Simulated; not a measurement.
# Mn3Si (Fm-3m): further runs

Runs on Mn3Si. Level: LDA. Tasks: single point, equation of state.

All numbers are computed with an electronic-structure code; they aren't measurements. Logs are shortened: lines on timing, memory, paths and dates and some standing lists are left out, and cuts for length are marked.

## Step 1: The crystal as given

Symmetry: Fm-3m, No. 225, cubic system. Conventional cell: a = 5.722 Å, b = 5.722 Å, c = 5.722 Å, α = 90.00°, β = 90.00°, γ = 90.00°. Around Mn (site symmetry -43m) lie 4 Mn at 2.48 Å and 4 Si at 2.48 Å. Mn (site symmetry m-3m) is surrounded by 8 Mn at 2.48 Å. Si (site symmetry m-3m) is surrounded by 8 Mn at 2.48 Å.

## Step 2: Single point, LDA, collinear spin, ferromagnetic start, 11.01 Å³/atom (volume scaled by 0.94)

Contents of input.yaml:

```yaml
crystal:
  lattice:
    - [0.0, 2.802595857, 2.802595857]
    - [2.802595857, 0.0, 2.802595857]
    - [2.802595857, 2.802595857, 0.0]
  atoms:
    - { symbol: Mn, position: [0.75, 0.75, 0.75], spin: 4.0 }
    - { symbol: Mn, position: [0.25, 0.25, 0.25], spin: 4.0 }
    - { symbol: Mn, position: [0.5, 0.5, 0.5], spin: 4.0 }
    - { symbol: Si, position: [0.0, 0.0, 0.0] }
kpoints:
  mp_grid: { grid: [8, 8, 8] }
scf:
  occupations: { method: fermi_dirac, width: 0.05 }
hamiltonian:
  xc: lda
  pseudopotentials: { kind: all_electron, lapw: { basis_error: 0.002 } }
magnetization:
  spin_polarized: true
output:
  forces: true
  stress: true
  eigenvalues: true
```

Potentials or basis: all-electron LAPW, scalar-relativistic.

Command:

```
$ dft run input.yaml --threads 4 --pin off --max-ram 12288MiB --backend cpu --events-out ev --progress --plain --runs-dir out
```

Log:

```text
Warning: RAYON_NUM_THREADS=4 ignored (pool sized by the plan → 4); use --threads N
LAPW: plane waves up to 8.812 Å⁻¹, error target 2.0e-3 eV per atom; small_component_spin mean_spin; Si in spheres of 1.214 Å, 12 of its electrons in bands, Dirac shells []; Mn in spheres of 1.214 Å, 15 of its electrons in bands, Dirac shells [] (how accurate: hamiltonian.pseudopotentials.lapw.basis_error, Limitations)
Engine: dft, x86_64-unknown-linux-gnu
Pseudopotentials: kind: all_electron
Pseudopotential: Mn, LAPW, valence charge 15, lapw/all_electron/scalar/gaussian/Mn, Koelling and Harmon's equation, gaussian nucleus
Pseudopotential: Si, LAPW, valence charge 12, lapw/all_electron/scalar/gaussian/Si, Koelling and Harmon's equation, gaussian nucleus
Functional definition: SPW92
  exchange = slater_x
  correlation = pw_c
Crystal: 4 atoms, lattice volume = 44.026 Å³
Basis set: ecut = 295.8605666514488 eV, 531 PW (Γ), exchange–correlation at level 2
Bands: 42, of which v1, the nominal top of the filled ones, is band 29 counted from 1 (28 counted from 0)
Symmetry: 48 space group operations
Space group: Fm-3m (ITA 225), of the structure as read, at distance tolerance 3.5e-5 Å
Magnetic group: BNS 225.116 (UNI 1618), of the structure as read, at distance tolerance 3.5e-5 Å
k-points: 29 of 512
Non-local potential: Mn, projectors of the file, none
Non-local potential: Si, projectors of the file, none
Initial density: superposition of atomic densities (chi_scale 0.1, normalization cell)
Starting moments: Σ|m| = 12 μB on 3 of 4 sites
Initial wavefunctions: plane waves of lowest kinetic energy (no species holds an atomic orbital)
Functional: x = slater, c = lda
iter 1 solved again at ethr=5.22e-4 eV; its pass at ethr=1.00e-1 eV (dr2=2.98e-1 eV) is discarded
SCF iter   1: F=—  HF=-102282.098911 eV  |F-HF|=—  |Δ(HF+E_count)|=         —  Δρ=1.32e-1 (↑1.31e-1 ↓1.32e-1)  dr2=2.97e-1  dr2_m=6.88e0  M=3.095 μB ∫|m|=3.194 μB  β_m=0.30  ethr=5.22e-4  ⟨swp⟩=2.4  Hψ=17045  notcnv=0
Mixer restart at iter 1: flushing history
[... 15 lines left out ...]
SCF iter  13: F=-102278.574112 eV  HF=-102278.574112 eV  |F-HF|=1.72e-8  |Δ(HF+E_count)|=   6.87e-9  Δρ=1.55e-6 (↑1.55e-6 ↓1.06e-6)  dr2=4.54e-9  dr2_m=5.81e-11  M=1.195 μB ∫|m|=3.079 μB  ethr=2.79e-11  ⟨swp⟩=2.0  Hψ=6510  notcnv=0
SCF 1 converged in 13 iterations: F = -102278.574112 eV  dr2 = 4.54e-9
WARN: the starting moments were not kept: 2 of 3 ended reversed and 1 kept their direction, counting a site from 0.1 μB. The largest reversed, site 1 (counted from 0, in the order of the report's site_moments_mub), started with +4.0 μB and closes at -4.6e-1 μB in its sphere. The net magnetisation is 1.1e0 μB in size, at most 0.1 of the 12 μB that the starting moments add up to as vectors. The SCF closed on another magnetic arrangement than the starting moments describe; that does not show which of the two is lower. To try another start: change the starting moments (crystal.atoms[].spin, magnetization.per_species, magnetization.initial_magnetization, or on a non-collinear deck that types none of these the spinor_matrix: blocks that start its atoms; where the total moment is fixed, keep their sum and leave initial_magnetization as it is; typed ones take the place of any that the run laid by itself, positive ones on a crystal's lanthanoids without a Hubbard term where scf.initial_density.shell_occupations: [] is typed); see also scf.mixing.spin_hold.
SCF converged after 13 iterations
Magnetization: 1.1948 μB (29.0974 up, 27.9026 down)
Absolute magnetization: 3.0793 μB (∫|ρ↑−ρ↓|)
Spin contamination: 0.7238 ħ² per cell (⟨S²⟩ above its minimum at these occupations)
Per-site moments (μB) at R_I (Å): [(-0.4562545134505669, 1.2135595862680615), (-0.4562545134505669, 1.2135595862680615), (2.0558052355324037, 1.2135595862680615), (0.026169555223604313, 1.2135595862680615)]
Free energy (F): -102278.574112 eV
Harris-Foulkes:  -102278.574112 eV  (|F-HF|=1.72e-8)
Internal energy: -102278.535195 eV  (E = F + TS)
E sigma→0 (E₀):  -102278.554654 eV
Entropy (-TS):   -0.038916 eV (-9.729 meV/atom)
Fermi energy:    18.907655 eV
--- Per-component energies (eV) ---
  E_band       = -1124.036875
  E_kinetic    = 103434.972779
  E_xc         = -4638.118871
  E_electrostatic = -201075.389103  (all electrons and nuclei)
  E_smearing   = -0.038916  (= −TS)
  E_closure    = 0.000000  (closes the sum)
  E_atoms      = -102239.590400  (free atoms, spherical and without spin; not in F)
  Σ components = -102278.574112   (vs F -102278.574112, Δ=0.00e0)
  Basis errors (estimates in eV, not in F): energy 4.2e-4 per atom: plane waves 3.4e-4 (1.8e-4 summed), levels above the bands 8.6e-107, relativity 5.3e-9, radial functions 7.4e-5, core shells 3.9e-8; eigenvalues (radial functions only) 3.1e-6; not estimated: angular momenta, meshes, grids; target (lapw.basis_error) 2.0e-3; muffin-tin radii Si 1.214 Å, Mn 1.214 Å
--- Forces (eV/Å), atoms counted from 1 ---
  atom   1  Mn    -0.00000000     0.00000000    -0.00000000
  atom   2  Mn     0.00000000    -0.00000000     0.00000000
  atom   3  Mn    -0.00000000    -0.00000000     0.00000000
  atom   4  Si    -0.00000000     0.00000000    -0.00000000
  max |Σ_I F_I| component: 1.85e-17 eV/Å
--- Stress (GPa, compression-positive) ---
      -13.558103      -0.000000      -0.000000
       -0.000000     -13.558103      -0.000000
       -0.000000      -0.000000     -13.558103
  P = ⅓ Tr σ = -13.5581 GPa (-135.581 kbar)
--- Band table (eV; the first three rows and the last of 58) ---
  k-point 0 ↑: bands = ["-113.9011", "-70.7514", "-70.7514", "-70.7514", "-60.6616", "-59.0453", "-59.0139", "-29.7993", "-29.7993", "-29.7993", "-28.2605", "-28.2605", "-28.2605", "-28.1324", "-28.1324", "-28.1324", "7.6300", "14.8502", "14.8502", "15.0130", "15.0130", "15.0130", "16.3307", "16.3307", "16.3307", "18.9891", "18.9891", "19.5417", "19.5417", "19.5417", "20.2093", "20.2093", "22.9476", "23.9425", "23.9425", "23.9425", "25.2749", "25.2749", "25.2749", "28.9291", "28.9291", "28.9291"]
  k-point 1 ↑: bands = ["-113.9011", "-70.7514", "-70.7514", "-70.7514", "-60.6610", "-59.0445", "-59.0153", "-29.8008", "-29.8008", "-29.7996", "-28.2551", "-28.2551", "-28.2514", "-28.1425", "-28.1363", "-28.1363", "7.8488", "14.6021", "14.6021", "14.7534", "15.4466", "15.4466", "16.2524", "16.3171", "16.3171", "18.9505", "18.9505", "19.2548", "19.3581", "19.3581", "20.1767", "20.1767", "22.8791", "23.7426", "23.8771", "23.8771", "25.1304", "25.3202", "25.3202", "28.5909", "28.5909", "29.5343"]
  k-point 2 ↑: bands = ["-113.9011", "-70.7514", "-70.7514", "-70.7514", "-60.6595", "-59.0421", "-59.0193", "-29.8045", "-29.8045", "-29.7999", "-28.2406", "-28.2406", "-28.2300", "-28.1668", "-28.1476", "-28.1476", "8.4680", "14.0228", "14.4667", "14.4667", "16.0000", "16.0000", "16.0499", "16.3776", "16.3776", "18.7604", "18.7604", "18.8601", "19.0575", "19.0575", "19.9945", "19.9945", "21.6270", "23.5568", "23.7777", "23.7777", "25.1296", "25.1296", "26.3681", "28.7868", "28.7868", "30.0680"]
  k-point 28 ↓: bands = ["-113.8898", "-70.7386", "-70.7386", "-70.7386", "-59.4925", "-59.4925", "-58.4817", "-28.7911", "-28.7258", "-28.6894", "-28.6894", "-28.5836", "-28.5836", "-27.6400", "-27.6400", "-27.6096", "10.4330", "13.6640", "13.6640", "14.9659", "15.8270", "16.7735", "16.7735", "17.1309", "17.5240", "17.5240", "18.1451", "18.4219", "19.8332", "19.8332", "19.9758", "20.0201", "20.2818", "20.2818", "20.7589", "26.0590", "27.0142", "27.5563", "27.5563", "31.5854", "32.3316", "32.3316"]
```

Wall time 5.3 s (4 threads of AMD EPYC 9R45 (Zen 5), shared host); peak memory 0.69 GiB.

What came out:

| Quantity | Value |
| --- | --- |
| Free energy | -102278.5741 eV |
| Pressure | -13.6 GPa |
| Band gap on the k mesh | none (metal or under the smearing width) |
| Net moment | 1.19 μB per cell |
| Absolute moment | 3.08 μB per cell |
| Site moments | Mn -0.46, +2.06; Si +0.03 μB |

Caveat: the starting moments weren't kept.

## Step 3: Single point, LDA, collinear spin, ferromagnetic start, 11.24 Å³/atom (volume scaled by 0.96)

input.yaml, as its differences from that of step 2:

```diff
@@ -2,5 +2,5 @@
   lattice:
-    - [0.0, 2.802595857, 2.802595857]
-    - [2.802595857, 0.0, 2.802595857]
-    - [2.802595857, 2.802595857, 0.0]
+    - [0.0, 2.8223330979, 2.8223330979]
+    - [2.8223330979, 0.0, 2.8223330979]
+    - [2.8223330979, 2.8223330979, 0.0]
   atoms:
```

Potentials or basis: all-electron LAPW, scalar-relativistic.

Command:

```
$ dft run input.yaml --threads 4 --pin off --max-ram 12288MiB --backend cpu --events-out ev --progress --plain --runs-dir out
```

Wall time 5.7 s (4 threads of AMD EPYC 9R45 (Zen 5), shared host); peak memory 0.69 GiB.

It converged, with:

```
Free energy            : -102278.4841 eV
Pressure               : -17.1 GPa
Band gap on the k mesh : none (metal or under the smearing width)
Net moment             : 1.11 μB per cell
Absolute moment        : 3.47 μB per cell
Site moments           : Mn -0.57, +2.20; Si +0.03 μB
```

Caveat: the starting moments weren't kept.

## Step 4: Single point, LDA, collinear spin, ferromagnetic start, 11.47 Å³/atom (volume scaled by 0.98)

input.yaml, as its differences from that of step 3:

```diff
@@ -2,5 +2,5 @@
   lattice:
-    - [0.0, 2.8223330979, 2.8223330979]
-    - [2.8223330979, 0.0, 2.8223330979]
-    - [2.8223330979, 2.8223330979, 0.0]
+    - [0.0, 2.8417980792, 2.8417980792]
+    - [2.8417980792, 0.0, 2.8417980792]
+    - [2.8417980792, 2.8417980792, 0.0]
   atoms:
```

Command:

```
$ dft run input.yaml --threads 4 --pin off --max-ram 12288MiB --backend cpu --events-out ev --progress --plain --runs-dir out
```

Run time: 6 s. Hardware: 4 threads of AMD EPYC 9R45 (Zen 5), shared host; peak memory 0.69 GiB.

The run converged. Its results:

```yaml
Free_energy: -102278.3742 eV
Pressure: -20.4 GPa
Band_gap_on_the_k_mesh: none (metal or under the smearing width)
Net_moment: 1.06 μB per cell
Absolute_moment: 3.78 μB per cell
Site_moments: Mn -0.66, +2.33; Si +0.03 μB
```

Caveat: the starting moments weren't kept.

## Step 5: Single point, LDA, collinear spin, ferromagnetic start, 11.71 Å³/atom

input.yaml, as its differences from that of step 4:

```diff
@@ -2,5 +2,5 @@
   lattice:
-    - [0.0, 2.8417980792, 2.8417980792]
-    - [2.8417980792, 0.0, 2.8417980792]
-    - [2.8417980792, 2.8417980792, 0.0]
+    - [0.0, 2.861, 2.861]
+    - [2.861, 0.0, 2.861]
+    - [2.861, 2.861, 0.0]
   atoms:
```

Command:

```
$ dft run input.yaml --threads 4 --pin off --max-ram 12288MiB --backend cpu --events-out ev --progress --plain --runs-dir out
```

Wall time 5.8 s (4 threads of AMD EPYC 9R45 (Zen 5), shared host); peak memory 0.69 GiB.

It converged, with:

```
Free energy            : -102278.2464 eV
Pressure               : -23.3 GPa
Band gap on the k mesh : none (metal or under the smearing width)
Net moment             : 1.04 μB per cell
Absolute moment        : 4.04 μB per cell
Site moments           : Mn -0.73, +2.44; Si +0.03 μB
```

Caveat: the starting moments weren't kept.

## Step 6: Single point, LDA, collinear spin, ferromagnetic start, 11.94 Å³/atom (volume scaled by 1.02)

input.yaml, as its differences from that of step 5:

```diff
@@ -2,5 +2,5 @@
   lattice:
-    - [0.0, 2.861, 2.861]
-    - [2.861, 0.0, 2.861]
-    - [2.861, 2.861, 0.0]
+    - [0.0, 2.8799475721, 2.8799475721]
+    - [2.8799475721, 0.0, 2.8799475721]
+    - [2.8799475721, 2.8799475721, 0.0]
   atoms:
```

Potentials or basis: all-electron LAPW, scalar-relativistic.

Command:

```
$ dft run input.yaml --threads 4 --pin off --max-ram 12288MiB --backend cpu --events-out ev --progress --plain --runs-dir out
```

Run time: 5.6 s. Hardware: 4 threads of AMD EPYC 9R45 (Zen 5), shared host; peak memory 0.61 GiB.

The run converged. Its results:

```
Free energy            : -102278.1027 eV
Pressure               : -25.9 GPa
Band gap on the k mesh : none (metal or under the smearing width)
Net moment             : 1.03 μB per cell
Absolute moment        : 4.27 μB per cell
Site moments           : Mn -0.79, +2.54; Si +0.04 μB
```

Caveat: the starting moments weren't kept.

## Step 7: Single point, LDA, collinear spin, ferromagnetic start, 12.18 Å³/atom (volume scaled by 1.04)

input.yaml, as its differences from that of step 6:

```diff
@@ -2,5 +2,5 @@
   lattice:
-    - [0.0, 2.8799475721, 2.8799475721]
-    - [2.8799475721, 0.0, 2.8799475721]
-    - [2.8799475721, 2.8799475721, 0.0]
+    - [0.0, 2.8986490543, 2.8986490543]
+    - [2.8986490543, 0.0, 2.8986490543]
+    - [2.8986490543, 2.8986490543, 0.0]
   atoms:
```

Command:

```
$ dft run input.yaml --threads 4 --pin off --max-ram 12288MiB --backend cpu --events-out ev --progress --plain --runs-dir out
```

It took 5.7 s on 4 threads of AMD EPYC 9R45 (Zen 5), shared host; peak memory 0.64 GiB.

The run converged. Its results:

```
Free energy            : -102277.9445 eV
Pressure               : -28.2 GPa
Band gap on the k mesh : none (metal or under the smearing width)
Net moment             : 1.02 μB per cell
Absolute moment        : 4.46 μB per cell
Site moments           : Mn -0.84, +2.63; Si +0.04 μB
```

Caveat: the starting moments weren't kept.

## Step 8: Single point, LDA, collinear spin, ferromagnetic start, 12.41 Å³/atom (volume scaled by 1.06)

input.yaml, as its differences from that of step 7:

```diff
@@ -2,5 +2,5 @@
   lattice:
-    - [0.0, 2.8986490543, 2.8986490543]
-    - [2.8986490543, 0.0, 2.8986490543]
-    - [2.8986490543, 2.8986490543, 0.0]
+    - [0.0, 2.9171122849, 2.9171122849]
+    - [2.9171122849, 0.0, 2.9171122849]
+    - [2.9171122849, 2.9171122849, 0.0]
   atoms:
```

Command:

```
$ dft run input.yaml --threads 4 --pin off --max-ram 12288MiB --backend cpu --events-out ev --progress --plain --runs-dir out
```

Wall time 6 s (4 threads of AMD EPYC 9R45 (Zen 5), shared host); peak memory 0.64 GiB.

The run converged. Its results:

- Free energy: -102277.7736 eV
- Pressure: -30.2 GPa
- Band gap on the k mesh: none (metal or under the smearing width)
- Net moment: 1.01 μB per cell
- Absolute moment: 4.64 μB per cell
- Site moments: Mn -0.89, +2.71; Si +0.04 μB

Caveat: the starting moments weren't kept.

## Step 9: Equation of state, LDA, collinear spin, ferromagnetic start

Potentials or basis: all-electron LAPW, scalar-relativistic.

No new run: the results of the series are fitted here.

What came out:

```yaml
Equilibrium_volume: "10.30 Å³/atom (rough: see the caveat)"
Bulk_modulus: 231 GPa (rough)
```

Energy against volume, from the lowest point:
```csv
volume (Å³/atom),energy (meV/atom)
11.007,0.00
11.241,22.50
11.475,49.98
11.709,81.93
11.943,117.85
12.177,157.40
12.412,200.13
```

Caveat: the minimum lies near or beyond the end of the volumes run; the starting moments weren't kept.
